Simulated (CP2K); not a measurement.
## BN: one setting at a time in CP2K

Simulated with CP2K 2026.2. This is a test of settings. The cell began as a measured structure and was relaxed with r2SCAN+rVV10 in plane waves (unnamed code). All runs are without spin polarisation.

Space group P6_3/mmc (No. 194), hexagonal; a = 2.501 Å, c = 6.524 Å in the conventional setting, 8.83 Å³ an atom. B has 3 N at 1.44 Å; N has 3 B at 1.44 Å.

The base run uses PBE in the SZV-MOLOPT-SR basis.

```
&GLOBAL
 PROJECT run
 RUN_TYPE ENERGY_FORCE
 PRINT_LEVEL LOW
&END GLOBAL
&FORCE_EVAL
 METHOD QS
 STRESS_TENSOR ANALYTICAL
 &DFT
  BASIS_SET_FILE_NAME BASIS_MOLOPT
  POTENTIAL_FILE_NAME GTH_POTENTIALS
  &QS
   EXTRAPOLATION USE_GUESS
  &END QS
  &MGRID
   CUTOFF 500
   REL_CUTOFF 50
  &END MGRID
  &XC
   &XC_FUNCTIONAL PBE
   &END XC_FUNCTIONAL
  &END XC
  &KPOINTS
   SCHEME MONKHORST-PACK 5 5 3
   SYMMETRY F
   FULL_GRID F
  &END KPOINTS
  &SCF
   ADDED_MOS 10
   EPS_SCF 1e-6
   MAX_SCF 80
   &DIAGONALIZATION
   &END DIAGONALIZATION
   &MIXING
    METHOD BROYDEN_MIXING
    ALPHA 0.3
   &END MIXING
   &SMEAR
    METHOD FERMI_DIRAC
    ELECTRONIC_TEMPERATURE [K] 232
   &END SMEAR
   &PRINT
    &ITERATION_INFO
    &END ITERATION_INFO
   &END PRINT
  &END SCF
  &PRINT
   &BAND_STRUCTURE
    FILE_NAME bands.bs
    ADDED_MOS 6
    &KPOINT_SET
     UNITS B_VECTOR
     SPECIAL_POINT 0.00000000 0.00000000 0.00000000
     NPOINTS 0
    &END KPOINT_SET
    &KPOINT_SET
     UNITS B_VECTOR
     SPECIAL_POINT 0.50000000 0.00000000 0.00000000
     NPOINTS 0
    &END KPOINT_SET
    &KPOINT_SET
     UNITS B_VECTOR
     SPECIAL_POINT 0.33333333 0.33333333 0.00000000
     NPOINTS 0
    &END KPOINT_SET
    &KPOINT_SET
     UNITS B_VECTOR
     SPECIAL_POINT 0.00000000 0.00000000 0.50000000
     NPOINTS 0
    &END KPOINT_SET
    &KPOINT_SET
     UNITS B_VECTOR
     SPECIAL_POINT 0.50000000 0.00000000 0.50000000
     NPOINTS 0
    &END KPOINT_SET
    &KPOINT_SET
     UNITS B_VECTOR
     SPECIAL_POINT 0.33333333 0.33333333 0.50000000
     NPOINTS 0
    &END KPOINT_SET
    &KPOINT_SET
     UNITS B_VECTOR
     SPECIAL_POINT 0.30208300 0.30208300 0.00000000
     NPOINTS 0
    &END KPOINT_SET
    &KPOINT_SET
     UNITS B_VECTOR
     SPECIAL_POINT 0.00000000 0.50000000 0.00000000
     NPOINTS 0
    &END KPOINT_SET
   &END BAND_STRUCTURE
  &END PRINT
 &END DFT
 &SUBSYS
  &CELL
   A 2.50058262 0.00000000 0.00000000
   B -1.25029131 2.16556807 0.00000000
   C 0.00000000 0.00000000 6.52363789
  &END CELL
  &COORD
   SCALED
   B 0.33333333 0.66666667 0.25000000
   B 0.66666667 0.33333333 0.75000000
   N 0.33333333 0.66666667 0.75000000
   N 0.66666667 0.33333333 0.25000000
  &END COORD
  &KIND B
   BASIS_SET SZV-MOLOPT-SR-GTH
   POTENTIAL GTH-PBE
  &END KIND
  &KIND N
   BASIS_SET SZV-MOLOPT-SR-GTH
   POTENTIAL GTH-PBE
  &END KIND
 &END SUBSYS
 &PRINT
  &STRESS_TENSOR
  &END STRESS_TENSOR
  &FORCES
  &END FORCES
 &END PRINT
&END FORCE_EVAL
```

Command: `cp2k.psmp -i run.inp`. It took 3.9 s on 2 threads of Arm Neoverse V2, on a shared host, peak memory 0.21 GiB.

It converged with a gap of 4.52 eV and a pressure of 20.08 GPa (positive in compression). Pressures on CP2K's grid carry noise of some tenths of a GPa.

Each further run moved one setting: CUTOFF (density grid cutoff in Ry); KPOINTS (Monkhorst-Pack mesh); XC_FUNCTIONAL (functional, with the PBE potentials kept); ALPHA (mixing weight). Changes are from the base run, which isn't itself converged in every setting; energies of another Hamiltonian, functional, basis or charge aren't compared, and those at a high electronic temperature are mostly its entropy term. CP2K's gap is over the listed points.

```json
{"setting": "CUTOFF = 200", "how it ended": "converged", "gap change (eV)": "0.00", "energy change (meV/atom)": "-3.5", "pressure change (GPa)": "0.10", "time (s)": "3.5"}
{"setting": "KPOINTS = 7x7x7", "how it ended": "converged", "gap change (eV)": "0.01", "energy change (meV/atom)": "-3.4", "pressure change (GPa)": "-0.04", "time (s)": "6.3"}
{"setting": "XC_FUNCTIONAL = BP", "how it ended": "converged", "gap change (eV)": "0.06", "energy change (meV/atom)": "–", "pressure change (GPa)": "0.50", "time (s)": "3.9"}
{"setting": "XC_FUNCTIONAL = BLYP", "how it ended": "converged", "gap change (eV)": "0.20", "energy change (meV/atom)": "–", "pressure change (GPa)": "3.49", "time (s)": "3.9"}
{"setting": "ALPHA = 0.6", "how it ended": "converged", "gap change (eV)": "0.00", "energy change (meV/atom)": "0.0", "pressure change (GPa)": "0.00", "time (s)": "3.6"}
{"setting": "CUTOFF = 60 (poor on purpose)", "how it ended": "converged", "gap change (eV)": "-0.39", "energy change (meV/atom)": "1182.4", "pressure change (GPa)": "-85.96", "time (s)": "3.2"}
```

ALPHA = 0.6 changes nothing that matters here.
